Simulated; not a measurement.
A (111) slab of ZrSi2 (Cmcm (No. 63)), 15 planes, outer planes ZrSi (top) and ZrSi (bottom), with 30 atoms (Zr10Si20) in a surface cell of A = 38.347 Å², as cut from the bulk:

```yaml
crystal:
  lattice:
    - [5.18383, 0.00000, 0.00000]
    - [-1.30214, 7.39735, 0.00000]
    - [0.00000, 0.00000, 27.01754]
  atoms:
    - { symbol: Zr, position: [0.69229, 0.27974, 0.27760] }
    - { symbol: Si, position: [0.16757, 0.18133, 0.28239] }
    - { symbol: Si, position: [0.01966, 0.59252, 0.31108] }
    - { symbol: Si, position: [0.51944, 0.59163, 0.31112] }
    - { symbol: Si, position: [0.37153, 0.00282, 0.33981] }
    - { symbol: Zr, position: [0.84681, 0.90441, 0.34460] }
    - { symbol: Zr, position: [0.20532, 0.34112, 0.37205] }
    - { symbol: Si, position: [0.68060, 0.24272, 0.37684] }
    - { symbol: Si, position: [0.53270, 0.65391, 0.40553] }
    - { symbol: Si, position: [0.03247, 0.65301, 0.40557] }
    - { symbol: Si, position: [0.88456, 0.06420, 0.43426] }
    - { symbol: Zr, position: [0.35985, 0.96580, 0.43905] }
    - { symbol: Zr, position: [0.71835, 0.40250, 0.46650] }
    - { symbol: Si, position: [0.19363, 0.30410, 0.47129] }
    - { symbol: Si, position: [0.04573, 0.71529, 0.49998] }
    - { symbol: Si, position: [0.54550, 0.71439, 0.50002] }
    - { symbol: Si, position: [0.39760, 0.12558, 0.52871] }
    - { symbol: Zr, position: [0.87288, 0.02718, 0.53350] }
    - { symbol: Zr, position: [0.23138, 0.46389, 0.56095] }
    - { symbol: Si, position: [0.70667, 0.36548, 0.56574] }
    - { symbol: Si, position: [0.55876, 0.77667, 0.59443] }
    - { symbol: Si, position: [0.05854, 0.77578, 0.59447] }
    - { symbol: Si, position: [0.91063, 0.18697, 0.62316] }
    - { symbol: Zr, position: [0.38591, 0.08856, 0.62795] }
    - { symbol: Zr, position: [0.74442, 0.52527, 0.65540] }
    - { symbol: Si, position: [0.21970, 0.42687, 0.66019] }
    - { symbol: Si, position: [0.07179, 0.83806, 0.68888] }
    - { symbol: Si, position: [0.57157, 0.83716, 0.68892] }
    - { symbol: Si, position: [0.42366, 0.24835, 0.71761] }
    - { symbol: Zr, position: [0.89895, 0.14995, 0.72240] }
```

These are results of an electronic-structure code, DFT PBEsol, scalar-relativistic, plane waves, PAW, not measurements. Cutoff 420 eV; k points 7×5×1 on the computed 30-atom cell (Γ-centred); Gaussian smearing, width 0.10 eV; no spin polarisation.

Against the same 30 atoms in the bulk, the slab as cut lies 9.850 eV higher and the relaxed slab 9.077 eV higher.

(1) Work out the surface energy before and after relaxation.

(2) What is the ideal work of this cut, per area?

## Answers

(1) The slab has two faces, so γ = (E_slab − N·E_bulk)/(2A), the mean of both. As cut: 9.850/(2 × 38.347) = 0.1284 eV/Å², and 1 eV/Å² = 16.02 J/m², so γ = 2.06 J/m². Relaxed: 9.077/(2 × 38.347) = 0.1184 eV/Å² = 1.90 J/m². Relaxation recovers 8 % of the cost of cutting.

(2) Griffith's ideal work is 2γ: 4.11 J/m² if the new faces stay rigid, 3.79 J/m² if they relax. Other cuts parallel to this plane can cost less. One thickness was run, 15 planes, so γ can still shift with it.

Most of the cost of this cut is electronic and remains after the atoms relax: the surface energy falls only from 2.06 to 1.90 J/m². In ZrSi2, Si–Si covalent bonding coexists with Zr d–Si p bonding, and a (111) plane runs obliquely through the layers stacked along the long axis, including the square Si nets. Cutting there must therefore sever strong bonds rather than merely part neighbouring layers. Small displacements can strengthen the remaining back bonds but can't replace the lost neighbours, and the connected Zr–Si framework probably limits how far the surface atoms can move.

The slab as cut is stoichiometric and its two faces are related by inversion. The unrelaxed mean is thus the energy of each individual face, with no dependence on the Zr or Si chemical potential. The ideal work supports a statement about reversible separation, but not about fracture toughness, which also includes plastic dissipation and lattice trapping at the crack tip.

Wall time of the runs, where recorded: PBEsol single point (2 runs, 6 to 30 atoms), 7 s to 2.1 min each on 4 threads of Arm Neoverse V2; PBEsol cell relaxation (6 atoms), 9 min on one thread of Intel Xeon at 2.5 GHz (Skylake/Cascade Lake); PBEsol relaxation (30 atoms), 13 min on 4 threads of Arm Neoverse V2. Launch command of the longest: `dft run input.yaml --threads 4 --pin off --max-ram 10240MiB --backend cpu --events-out ev --progress --plain --runs-dir out`. Each time covers all that its run computed. The hosts were shared, so the times are rough. The program was a development build.
